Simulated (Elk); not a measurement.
**Momentum density of LaBi (Fm-3m)**

```xyz
2
Lattice="0.0000 3.2825 3.2825 3.2825 0.0000 3.2825 3.2825 3.2825 0.0000" Properties=species:S:1:pos:R:3 pbc="T T T"
La    0.0000    0.0000    0.0000
Bi    3.2825    3.2825    3.2825
```

Level of theory, where no other is named: LDA, all-electron APW+lo in Elk 11.2.3 with local patches, scalar-relativistic. k mesh 8×8×8, Fermi-Dirac smearing of 0.027 eV, RKmax 7.5. Cell and positions are as listed in the database, not relaxed.

The momentum density of the 26 electrons in bands (cores left out) is summed up to 8 bohr⁻¹ and integrated over planes: J(p) = ∬ ρ(p) d²p⊥, in electrons a cell per bohr⁻¹, impulse approximation, no correlation correction.

What are the directional profiles (Cartesian directions)?

| p (bohr⁻¹) | J[100] | J[110] | J[111] |
| --- | --- | --- | --- |
| 0.00 | 11.712 | 11.383 | 11.351 |
| 0.25 | 11.179 | 11.064 | 11.025 |
| 0.50 | 9.022 | 9.266 | 9.441 |
| 0.75 | 6.315 | 6.467 | 6.433 |
| 1.00 | 4.369 | 4.184 | 4.132 |
| 1.25 | 2.988 | 2.972 | 3.019 |
| 1.50 | 2.328 | 2.343 | 2.334 |
| 1.75 | 1.807 | 1.844 | 1.836 |
| 2.00 | 1.489 | 1.470 | 1.467 |
| 2.25 | 1.155 | 1.153 | 1.155 |
| 2.50 | 0.907 | 0.899 | 0.900 |
| 2.75 | 0.695 | 0.687 | 0.684 |
| 3.00 | 0.517 | 0.511 | 0.511 |
| 3.25 | 0.355 | 0.369 | 0.371 |
| 3.50 | 0.262 | 0.262 | 0.263 |
| 3.75 | 0.191 | 0.187 | 0.185 |
| 4.00 | 0.129 | 0.127 | 0.129 |

How many electrons have |p| along the first direction under 4 bohr⁻¹?

Twice the area under J[100] is 24.75 (the cutoff trims the planes, and the coarse grid in p adds an error of a per cent or so) of 26; the rest lies at higher momentum, in the tails that orthogonality to the cores and any tightly bound shells give, or beyond the cutoff.

Keep in mind: no spin-orbit coupling on heavy atoms; an audit marked the listed cell as up to 0.3 per cent off later refinements; this read-out of Elk was held against a second program or published values on a few crystals only; momentum cutoff trims the tails of tight shells; anisotropy of a metal carries mesh noise.

Run time: the Elk run behind this (2 atoms in its input, one SCF iteration) needed 2.3 min of wall time on one thread of Arm Neoverse V1. Command: `OMP_NUM_THREADS=1 elk`. The host was shared with other jobs, which can slow a run.
